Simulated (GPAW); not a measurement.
# TaAl3 (I4/mmm) in GPAW: notebook

The runs below take TaAl3 through single point, with PBEsol, PBE.

All numbers are computed with GPAW 26.7.0; they aren't measurements. Logs are shortened: lines on timing, memory, paths and dates and some standing lists are left out, and cuts for length are marked. The log counts tension as positive stress, the text compression.

## Step 1: The structure

It takes space group I4/mmm (No. 139, tetragonal). The conventional cell has a = 3.841 Å, b = 3.841 Å, c = 8.540 Å, α = 90.00°, β = 90.00°, γ = 90.00°. Around Ta (site symmetry 4/mmm) lie 12 Al at 2.72 to 2.87 Å. Al (site symmetry -4m2) has 8 Al at 2.72 to 2.87 Å and 4 Ta at 2.87 Å as nearest neighbours. Al (site symmetry 4/mmm) has 4 Ta at 2.72 Å and 8 Al at 2.87 Å as nearest neighbours.

## Step 2: Single point, PBEsol

The input, run.py:

```python
from ase.dft.bandgap import bandgap
from ase.io import read, write
from ase.units import GPa
from gpaw import GPAW, PW, setup_paths

setup_paths.insert(0, '.')

atoms = read('TaAl3.xyz')

calc = GPAW(mode=PW(600),
            xc='PBEsol',
            kpts={'size': (10, 10, 10), 'gamma': True},
            occupations={'name': 'methfessel-paxton', 'order': 0, 'width': 0.02},
            nbands=24,
            convergence={'density': 1e-05, 'energy': 1e-05},
            maxiter=150,
            txt='gpaw.txt')
atoms.calc = calc
energy = atoms.get_potential_energy()
forces = atoms.get_forces()
stress = atoms.get_stress()
calc.write('gs.gpw')
write('result.traj', atoms)
print(f'Energy: {energy:.6f} eV')
print('Forces (eV/A):')
print(forces.round(4))
print('Stress (GPa):', (stress / GPa).round(3))
print('Fermi level:', round(calc.get_fermi_level(), 4), 'eV')
print(f'Gap: {bandgap(calc)[0]:.4f} eV, direct: {bandgap(calc, direct=True)[0]:.4f} eV')
```

The input, TaAl3.xyz:

```xyz
4
Lattice="-1.9206000000 1.9206000000 4.2701000000 1.9206000000 -1.9206000000 4.2701000000 1.9206000000 1.9206000000 -4.2701000000" Properties=species:S:1:pos:R:3 pbc="T T T"
Ta     0.0000000000      0.0000000000      4.2701000000
Al     1.9206000000      0.0000000000      2.1350500000
Al     0.0000000000      1.9206000000      2.1350500000
Al     0.0000000000      0.0000000000      0.0000000000
```

Potentials or basis: PAW data sets generated in the run's folder for this functional, pw.

The run is started by

```bash
gpaw-setup -f PBEsol Al Ta
OMP_NUM_THREADS=1 python run.py
```

gpaw.txt:

```text
__  _  _
 | _ |_)|_||  |
 |__||  | ||/\| - 26.7.0

Input parameters:
  mode=PW(ecut=600.0),
  convergence={'density': 1e-05, 'energy': 1e-05},
  kpts=MonkhorstPack(size=(10, 10, 10), gamma=True),
  maxiter=150,
  nbands=24,
  occupations=Occupations(name='methfessel-paxton', order=0, width=0.02),
  xc=XC(name='PBEsol')

Diagonalizing LCAO Hamiltonian
Converting LCAO to pw mode

       Ta
         Al

            Al

       Al

Atoms  # Å, Bohr magnetons
|   | symbol |        x |        y |        z |    initial magnetic moments |
|---|--------|----------|----------|----------|-----------------------------|
| 0 |     Ta | 0.000000 | 0.000000 | 4.270100 | ( 0.0000,  0.0000,  0.0000) |
| 1 |     Al | 1.920600 | 0.000000 | 2.135050 | ( 0.0000,  0.0000,  0.0000) |
| 2 |     Al | 0.000000 | 1.920600 | 2.135050 | ( 0.0000,  0.0000,  0.0000) |
| 3 |     Al | 0.000000 | 0.000000 | 0.000000 | ( 0.0000,  0.0000,  0.0000) |

Unit cell  # Å
| periodic |         x |         y |         z |  lengths |     angles |
|----------|-----------|-----------|-----------|----------|------------|
|      yes | -1.920600 |  1.920600 |  4.270100 | 5.060747 | 135.393434 |
|      yes |  1.920600 | -1.920600 |  4.270100 | 5.060747 | 135.393434 |
|      yes |  1.920600 |  1.920600 | -4.270100 | 5.060747 |  64.919503 |

Number of symmetries: 16
Symmetry operations  # r_c * U_cc + t_c -> r_c
|    | kind |            matrix            |
|----|------|------------------------------|
|  0 |  σ   |  1, 1, 1,  0, 0,-1,  0,-1, 0 |
|  1 |  C4  |  1, 1, 1,  0, 0,-1, -1, 0, 0 |
|  2 |  E   |  1, 0, 0,  0, 1, 0,  0, 0, 1 |
|  3 |  σ   |  1, 0, 0,  0, 1, 0, -1,-1,-1 |
|  4 |  σ   |  0, 1, 0,  1, 0, 0,  0, 0, 1 |
|  5 |  C2  |  0, 1, 0,  1, 0, 0, -1,-1,-1 |
|  6 |  C2  |  0, 0, 1, -1,-1,-1,  1, 0, 0 |
|  7 |  S4  |  0, 0, 1, -1,-1,-1,  0, 1, 0 |
|  8 |  C4  |  0, 0,-1,  1, 1, 1,  0,-1, 0 |
|  9 |  σ   |  0, 0,-1,  1, 1, 1, -1, 0, 0 |
| 10 |  σ   |  0,-1, 0, -1, 0, 0,  1, 1, 1 |
| 11 |  C2  |  0,-1, 0, -1, 0, 0,  0, 0,-1 |
| 12 |  C2  | -1, 0, 0,  0,-1, 0,  1, 1, 1 |
| 13 |  i   | -1, 0, 0,  0,-1, 0,  0, 0,-1 |
| 14 |  S4  | -1,-1,-1,  0, 0, 1,  1, 0, 0 |
| 15 |  C2  | -1,-1,-1,  0, 0, 1,  0, 1, 0 |

BZ-sampling:
  Number of BZ points: 1000
  Number of IBZ points: 102

  Monkhorst-Pack size: [10, 10, 10]
  Monkhorst-Pack shift: [0.05, 0.05, 0.05]

K-points  # in reciprocal-cell coordinates
|     |                                coordinates |     weight |
|-----|--------------------------------------------|------------|
|   0 | (  0.00000000,   0.00000000,   0.00000000) | 0.00100000 |
|   1 | (  0.10000000,  -0.10000000,   0.00000000) | 0.00400000 |
|   2 | (  0.10000000,  -0.10000000,   0.10000000) | 0.00400000 |
|   3 | (  0.10000000,   0.00000000,   0.00000000) | 0.00800000 |
|   4 | (  0.10000000,   0.10000000,  -0.10000000) | 0.00200000 |
|   5 | (  0.20000000,  -0.20000000,   0.00000000) | 0.00400000 |
|   6 | (  0.20000000,  -0.20000000,   0.10000000) | 0.00800000 |
|   7 | (  0.20000000,  -0.20000000,   0.20000000) | 0.00400000 |
|   8 | (  0.20000000,  -0.10000000,   0.00000000) | 0.01600000 |
|   9 | (  0.20000000,  -0.10000000,   0.10000000) | 0.00800000 |
| ... |                                            |            |
| 101 | (  0.50000000,   0.50000000,   0.50000000) | 0.00100000 |

Plane wave coefficients: 2122
Cutoff: 600.0 eV

Spin-components: 1 (collinear spins)
Bands:           24
Projectors:      21
Spin-degeneracy: 2
Datatype:        complex128

Parallelization:
  kpt:    1
  domain: 1
  band:   1

Density:
  Valence electrons: 22.0
  Components: 1
  Grid points: [30 30 30]
  Charge: 0.0  # |e|

Potential:
  Grid points: [30 30 30]

species:
  Ta:
    name:    Tantalum
    Z:       73.0
    valence: 13
    core:    60
    charge:  0.0  # [|e|]
    compensation charges:
      type: gauss
      rc: 0.42  # [Å]
      lmax: 2
    cutoffs:
      filter: 2.36  # [Å]
      core: 3.45  # [Å]
    projectors
    | kind |    occ | energy [eV] | rcut [Å] |
    |------|--------|-------------|----------|
    |   5s |  2.000 |     -72.818 |    1.365 |
    |   6s |  2.000 |      -5.457 |    1.365 |
    |   5p |  6.000 |     -39.444 |    1.349 |
    |   6p |  0.000 |      -1.369 |    1.349 |
    |   5d |  3.000 |      -3.632 |    1.307 |
    |    d |        |      23.579 |    1.307 |

    Using partial waves for Ta as LCAO basis

  Al:
    name:    Aluminium
    Z:       13.0
    valence: 3
    core:    10
    charge:  0.0  # [|e|]
    compensation charges:
      type: gauss
      rc: 0.34  # [Å]
      lmax: 2
    cutoffs:
      filter: 1.91  # [Å]
      core: 2.36  # [Å]
    projectors
    | kind |    occ | energy [eV] | rcut [Å] |
    |------|--------|-------------|----------|
    |   3s |  2.000 |      -7.715 |    1.085 |
    |   3p |  1.000 |      -2.689 |    1.085 |
    |    s |        |      19.497 |    1.085 |
    |    p |        |      24.522 |    1.085 |
    |    d |        |       0.000 |    1.085 |

    Using partial waves for Al as LCAO basis

Reference energy: -443816.523490  # eV

eigensolver:
  PPCG
  Converge bands: occupied
  niter=2

density mixing:
  MSR1-Mixer
  Pratt-step length: 0.05
  Maximum mixing coefficient: 0.75
  Old densities: 10
  SVD Regularization: 0.005
  Good broyden scale: 1.0
  Trust region scale: 1.0
  Backstep threshold: 4.0
  History deletion threshold: 6.0
  Fourier metric: weight=20.0, sigma=0.015

occupation numbers:
  Methfessel-Paxton:
    width: 0.0200  # eV
    order: 0

poisson solver:
  ecut: 4800.0  # eV

xc functional:
  name: PBEsol with 2 nearest neighbor stencil

convergence criteria:
[... 6 lines left out ...]
|iter     | |      energy | eigst |  dens |
|---------|-|-------------|-------|-------|
|iter:   1| |  -24.218630 | +0.08 |       |
|iter:   2| |  -24.200505 | -2.73 | -1.10 |
|iter:   3| |  -24.117881 | -2.10 | -1.13 |
|iter:   4| |  -24.123066 | -2.40 | -1.70 |
|iter:   5| |  -24.114139 | -3.19 | -2.07 |
|iter:   6| |  -24.114522 | -4.45 | -2.42 |
|iter:   7| |  -24.114521 | -6.52 | -3.61 |
|iter:   8| |  -24.114521c| -7.89c| -4.07 |
|iter:   9| |  -24.114521c| -8.06c| -4.57 |
|iter:  10| |  -24.114521c| -8.74c| -5.45c|

Converged in 10 steps
Energy contributions relative to reference atoms: (reference = -443816.523490)

Energy contributions:
  Kinetic:          22.390836
  Coulomb:         -15.396624
  Zero:             -0.325142
  External:          0.000000
  Xc:              -30.783510
  Entropy:          -0.000163
  Spinorbit:         0.000000
  ----------------------------
  Free energy:     -24.114603
  Extrapolated:    -24.114521

dipole moment: (-10.173069, -10.173069, 7.957272)  # |e|*Ang

Fermi level: 9.115
Eigenvalues  # (at kpt = [0.000, 0.000, 0.000])
| band index |      eig [eV] | occ [0-2] |
|------------|---------------|-----------|
|          0 |       -58.334 |     2.000 |
|        ... |               |           |
|          2 |       -25.157 |     2.000 |
|          3 |       -24.968 |     2.000 |
|          4 |        -1.793 |     2.000 |
|          5 |         5.113 |     2.000 |
|          6 |         6.122 |     2.000 |
|          7 |         6.262 |     2.000 |
|          8 |         6.899 |     2.000 |
|          9 |         6.899 |     2.000 |
|         10 |         9.292 |     0.000 |
|         11 |        10.423 |     0.000 |
|         12 |        10.423 |     0.000 |
|         13 |        10.854 |     0.000 |
|         14 |        11.094 |     0.000 |
|         15 |        13.488 |     0.000 |
|         16 |        14.046 |     0.000 |
|         17 |        14.046 |     0.000 |
|        ... |               |           |
|         23 |        23.183 |     0.000 |

No gap
No difference between direct/indirect transitions

Forces  # eV/Ang
|        x |        y |        z |
|----------|----------|----------|
| -0.00000 | -0.00000 |  0.00000 |  # Ta   0
|  0.00000 |  0.00000 |  0.00000 |  # Al   1
|  0.00000 |  0.00000 |  0.00000 |  # Al   2
|  0.00000 |  0.00000 | -0.00000 |  # Al   3

Stress tensor  # eV/Ang^3
|         x |         y |         z |
|-----------|-----------|-----------|
|  0.006238 |  0.000000 | -0.000000 |
|  0.000000 |  0.006238 | -0.000000 |
| -0.000000 | -0.000000 |  0.008070 |

# Writing to gs.gpw (mode='')
```

It took 2 min on 1 thread of Arm Neoverse V2, shared host; peak memory 0.29 GiB.

What came out:

| Property | Result |
| --- | --- |
| Free energy | -24.1146 eV |
| Pressure | -1.1 GPa |
| Band gap on the k mesh | none (metal or under the smearing width) |

Stress tensor (GPa, compression positive):
```
-1.00  0.00  0.00
 0.00 -1.00  0.00
 0.00  0.00 -1.29
```

Levels at points of the mesh, in eV from the Fermi level:
```csv
k point,band 9,band 10,band 11,band 12,band 13,band 14
"(0.00, 0.00, 0.00)",-2.22,-2.22,0.18,1.31,1.31,1.74
"(0.50, 0.00, 0.50)",-2.24,-1.32,-0.30,1.60,1.63,2.56
"(0.50, 0.50, 0.00)",-3.39,-3.05,-2.13,1.12,2.06,2.45
"(0.50, 0.50, 0.50)",-1.36,-1.28,-0.02,-0.02,0.38,2.90
```

The run has no spin-orbit coupling, so splittings on Ta are missing.

## Step 3: Single point, PBE

Changes to run.py since step 2:

```diff
@@ -3,12 +3,10 @@
 from ase.units import GPa
-from gpaw import GPAW, PW, setup_paths
+from gpaw import GPAW, PW
 
-setup_paths.insert(0, '.')
-
-atoms = read('TaAl3.xyz')
+atoms = read('POSCAR')
 
 calc = GPAW(mode=PW(600),
-            xc='PBEsol',
+            xc='PBE',
             kpts={'size': (10, 10, 10), 'gamma': True},
-            occupations={'name': 'methfessel-paxton', 'order': 0, 'width': 0.02},
+            occupations={'name': 'methfessel-paxton', 'order': 0, 'width': 0.1},
             nbands=24,
```

The input, POSCAR:

```
TaAl3
1.0
   -1.9206000000      1.9206000000      4.2701000000
    1.9206000000     -1.9206000000      4.2701000000
    1.9206000000      1.9206000000     -4.2701000000
Ta Al
1 3
Direct
    0.5000000000      0.5000000000      0.0000000000
    0.2500000000      0.7500000000      0.5000000000
    0.7500000000      0.2500000000      0.5000000000
    0.0000000000      0.0000000000      0.0000000000
```

Potentials or basis: GPAW PAW data sets (gpaw-data 1.2.1), pw.

The run is started by

```bash
OMP_NUM_THREADS=1 python run.py
```

Run time: 1.8 min. Hardware: 1 thread of Arm Neoverse V2, shared host; peak memory 0.29 GiB.

The run converged. Its results:

| Item | Value |
| --- | --- |
| Free energy | -22.3330 eV |
| Pressure | 2.0 GPa |
| Band gap on the k mesh | none (metal or under the smearing width) |

Stress tensor (GPa, compression positive):
```
2.13 0.00 0.00
0.00 2.13 0.00
0.00 0.00 1.74
```

Levels at points of the mesh, in eV from the Fermi level:
```tsv
k point	band 7	band 8	band 9	band 10	band 11	band 12	band 13	band 14	band 15	band 16
(0.00, 0.00, 0.00)	-3.03	-2.86	-2.24	-2.24	0.16	1.27	1.27	1.71	1.95	4.39
(0.50, 0.00, 0.50)	-4.83	-3.32	-2.27	-1.33	-0.32	1.59	1.61	2.53	3.07	3.90
(0.50, 0.50, 0.00)	-5.36	-4.19	-3.41	-3.10	-2.15	1.13	2.08	2.41	2.72	3.18
(0.50, 0.50, 0.50)	-3.42	-1.39	-1.39	-1.29	-0.04	-0.04	0.36	2.90	5.24	5.60
```
